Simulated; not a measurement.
## All-electron card of SnS

```
CELL_PARAMETERS angstrom
0.00000 2.90000 2.90000
2.90000 0.00000 2.90000
2.90000 2.90000 0.00000
ATOMIC_POSITIONS crystal
Sn 0.50000 0.50000 0.50000
S 0.00000 0.00000 0.00000
```

Atom numbers follow the list: Sn1, S2.

Conventional cell: a = 5.800 Å, b = 5.800 Å, c = 5.800 Å, α = 90.00°, β = 90.00°, γ = 90.00°. Sn (atom 1) is surrounded by 6 S at 2.90 Å. Around S (atom 2) lie 6 Sn at 2.90 Å.

The cell is COD entry 1537798, as deposited and not checked against the literature; nothing was relaxed.

Spin–orbit coupling is left out, though it moves levels of the heavy atoms by tenths of an eV or more.

All numbers are computed: DFT, PBE, all-electron LAPW, scalar-relativistic; DFT, PBE, PAW with the program's default frozen-core files, scalar-relativistic.

For LAPW: a Γ-centred 9×9×9 k mesh, Fermi–Dirac smearing of 0.03 eV, basis error target 0.5 meV/atom, no spin polarisation. PAW takes a cutoff of 420 eV at this cell. The runs share mesh, smearing and spin set-up. Values come from LAPW unless marked.

```json
{"Pressure at this cell": "1.42 GPa", "Band gap": "none at this level of theory (metallic, semimetallic, or a small gap that the functional closes)", "Density of states at the Fermi level (0.2 eV bin)": "0.00 states/eV per cell", "Löwdin charges (with 0.06 e of the cell spilling out of the atomic basis, so their sizes and signs hang on that basis)": "Sn1 0.42, S2 -0.36 e", "Bader charges (from the PAW run)": "Sn1 +1.01, S2 -1.01 e", "Volume per atom": "24.39 Å³"}
```

Run times: of two timed runs behind this (inputs of 2 atoms), the shorter took 8.6 s of wall time and the longer 10 s, on one thread (processor not recorded). The program was a development build.
